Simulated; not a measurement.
**LuBi2ClO4 under changes of volume**

One of the cells (16.181 Å³/atom); the others are scaled copies at fixed shape and fractional positions:

```
Bi Lu Cl O
1.0
     3.82320    0.00000    0.00000
     0.00000    3.82320    0.00000
     0.00000    0.00000    8.85600
Bi Lu Cl O
2 1 1 4
Direct
  0.50000 0.50000 0.28070
  0.50000 0.50000 0.71930
  0.00000 0.00000 0.00000
  0.00000 0.00000 0.50000
  0.00000 0.50000 0.15200
  0.50000 0.00000 0.15200
  0.00000 0.50000 0.84800
  0.50000 0.00000 0.84800
```

```yaml
Program: an electronic-structure code
Functional: PBEsol
Potentials_or_basis: all-electron LAPW, scalar-relativistic
Cutoff: 351 eV (chosen from the basis error)
Basis_error_allowed: 0.001 eV/atom
k_mesh: 7 × 7 × 3
Occupations: fermi-dirac, width 0.05 eV
Spin: no spin polarisation
```

```csv
volume (Å³/atom),energy over the lowest point (meV/atom),pressure (GPa),gap on the mesh (eV),largest force (eV/Å)
15.210,?,?,?,?
15.534,6.20,4.4,1.40,0.482
15.857,0.36,1.5,1.34,0.134
16.181,0.00,-1.1,1.28,0.187
16.504,4.56,-3.4,1.23,0.485
16.828,13.52,-5.4,1.18,0.760
17.152,26.43,-7.3,1.13,1.015
```

**Question.** What does the run at 15.210 Å³/atom give?

**Answer.** Energy over the lowest point 18.15 meV/atom; pressure 7.5 GPa; gap on the mesh 1.45 eV; largest force 0.858 eV/Å.

Worked out: A Birch-Murnaghan fit of order 3 (a polynomial in V^(-2/3)) to the other rows has its minimum at 16.04 Å³/atom with B0 = V·E''(V) = 127 GPa and B' = 4.6 at fixed shape and positions, which overstates the stiffness. It gives 18.22 meV/atom at 15.210 Å³/atom, against the run's 18.15, and -dE/dV = 7.6 GPa, against 7.5. A straight line through the other rows of the gap, of slope -2.71 eV per unit of ln V, extrapolates to 1.45 eV, against the run's 1.45.

Energies are extrapolated to zero smearing.

Caveats: spin-orbit coupling is left out, which as a rule narrows the gap of such compounds by several tenths of an eV; an odd mesh through Γ misses points on the zone boundary, where band edges often lie; forces of over 1 eV/Å show positions far from the minimum, so gaps and moduli don't describe the material at rest (some runs).

The runs don't all hold the same shells in valence.

Cost: 7 timed runs behind this (PBEsol single point; inputs of 8 atoms) took 20 to 29 s of wall time each (median 22 s), on 4 threads of Intel Xeon 6975P-C (Granite Rapids). Launch command: `dft run input.yaml --threads 4 --pin off --max-ram 12288MiB --backend cpu --events-out ev --progress --plain --runs-dir out`. The hosts were shared, and the program was a development build.
